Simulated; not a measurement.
# C on a Ga site in GaN

Level of theory: PBEsol, collinear spin where a state has unpaired electrons to hold, scalar-relativistic; plane waves to 420 eV (PAW set soft_2), k-mesh 2×2×2 shifted by half a step.

The relaxed host crystal (Kohn–Sham gap 1.88 eV over the whole zone):

```xyz
4
Lattice="3.1828 0.0000 0.0000 -1.5914 2.7564 0.0000 0.0000 0.0000 5.1852" Properties=species:S:1:pos:R:3 pbc="T T T"
Ga    1.5914    0.9188    2.5883
Ga    0.0000    1.8376    5.1809
N     1.5914    0.9188    4.5413
N     0.0000    1.8376    1.9487
```

Supercell of 36 atoms, rows of the matrix [[2,1,-1],[-1,-2,-1],[-1,1,-1]] times the cell vectors; C on a Ga site at (0.667, 0.333, 0.499) in fractions of the cell above. Atoms are relaxed at the host's cell; charged cells sit in a uniform background.

The defect was relaxed in the charges +1, 0. Distances from the C atom (Å), by shell of the perfect crystal:

| shell | perfect crystal | state A | state B |
| --- | --- | --- | --- |
| 4 N | 1.95 | 1.56 (1.55 to 1.57) | 1.57 |
| 12 Ga | 3.18 | 3.12 (3.10 to 3.13) | 3.12 (3.09 to 3.14) |
| 1 N | 3.23 | 3.27 | 3.29 |

| state | moment of the cell (μB) | moment on C (μB) | gap of the cell on the mesh (eV) | carriers |
| --- | --- | --- | --- | --- |
| A | 0.50 | 0.02 | 0.00 | in a band of the host or near its edge |
| B | 0.00 | 0.00 | 2.69 | none in the bands |

On this mesh the host's own supercell has a gap of 3.24 eV.

**Question.** Which state has which charge?

**Answer.** A has charge 0; B has charge +1.

At charge 0 a carrier lies in a band of the host or at its edge (levels aligned by the semicore states), so it isn't shown to be bound to the defect (semilocal functionals spread carriers too far and can miss a bound one), and no level is taken from that state.

No formation energy is given, since the neutral cell holds a carrier in a band.

Caveats: semilocal functionals make gaps too small, which shifts levels too; small supercell, so energies and levels can be off by tenths of an eV; the atoms kept the symmetry of the start, so a distorted state could lie lower.

Run times: 6 of the runs behind this took 1.6 s to 1.8 min of wall time each (median 9.8 s), on 8 threads of Arm Neoverse V2. Among them: PBEsol cell relaxation (4 atoms), 3.2 s; PBEsol single point (36 atoms), 3.5 s; PBEsol phonon run, 16 s; PBEsol relaxation (2 runs, 36 atoms), 24 s to 1.8 min each. Launch command: `dft run input.yaml --threads 8 --pin off --max-ram 16384MiB --backend cpu --events-out ev --progress --plain --runs-dir out`. The times give a sense of scale, and aren't a controlled comparison. The machines were shared, so the times are rough. The program was a development build.
